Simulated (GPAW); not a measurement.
Set up this calculation in GPAW 26.7.0, as an ASE script.

- Task: single point
- Functional: PBE
- Potentials or basis: GPAW PAW data sets (gpaw-data 1.2.1)
- Cutoff: 600 eV
- Basis: pw
- k mesh: 8 × 8 × 4
- Occupations: fermi-dirac, width 0.05 eV
- Spin: no spin polarisation
- Maxiter: 150

HfTe2:

```xyz
3
Lattice="3.9924 0.0000 0.0000 -1.9962 3.4575 0.0000 0.0000 0.0000 7.0324" Properties=species:S:1:pos:R:3 pbc="T T T"
Hf    0.0000    0.0000    0.0000
Te    1.9962    1.1525    5.2933
Te    0.0000    2.3050    1.7391
```

The cell is a database's computed one.

The input as run:

run.py

```python
from ase import Atoms
from ase.dft.bandgap import bandgap
from ase.io import write
from ase.units import GPa
from gpaw import GPAW, PW

atoms = Atoms(['Hf', 'Te', 'Te'],
              cell=[[3.9924001523, 0.0, 0.0],
                    [-1.9962000762, 3.457519954, 0.0],
                    [0.0, 0.0, 7.03236271]],
              scaled_positions=[[0.0, 0.0, 0.0],
                                [0.6666666667, 0.3333333333, 0.75269935],
                                [0.3333333333, 0.6666666667, 0.24730065]],
              pbc=True)

calc = GPAW(mode=PW(600),
            xc='PBE',
            kpts={'size': (8, 8, 4), 'gamma': True},
            occupations={'name': 'fermi-dirac', 'width': 0.05},
            nbands=24,
            convergence={'density': 1e-05, 'energy': 1e-05},
            maxiter=150,
            txt='gpaw.txt')
atoms.calc = calc
energy = atoms.get_potential_energy()
forces = atoms.get_forces()
stress = atoms.get_stress()
calc.write('gs.gpw')
write('result.traj', atoms)
print(f'Energy: {energy:.6f} eV')
print('Forces (eV/A):')
print(forces.round(4))
print('Stress (GPa):', (stress / GPa).round(3))
print('Fermi level:', round(calc.get_fermi_level(), 4), 'eV')
print(f'Gap: {bandgap(calc)[0]:.4f} eV, direct: {bandgap(calc, direct=True)[0]:.4f} eV')
```

Potentials or basis: GPAW PAW data sets (gpaw-data 1.2.1), pw.

The run is started by

```console
$ OMP_NUM_THREADS=1 python run.py
```

It gave:

```yaml
Pressure: 0.5 GPa
Largest_force: 0.203 eV/Å
Band_gap_on_the_k_mesh: none (metal or under the smearing width)
```

Caveat: this functional lacks dispersion, which binds the layers, so the pressure and a relaxed spacing across them are unreliable.

Run time: 61 s on 1 thread of Intel(R) Xeon(R) Platinum 8259CL CPU @ 2.50GHz (Skylake/Cascade Lake), on a shared host, peak memory 0.23 GiB.
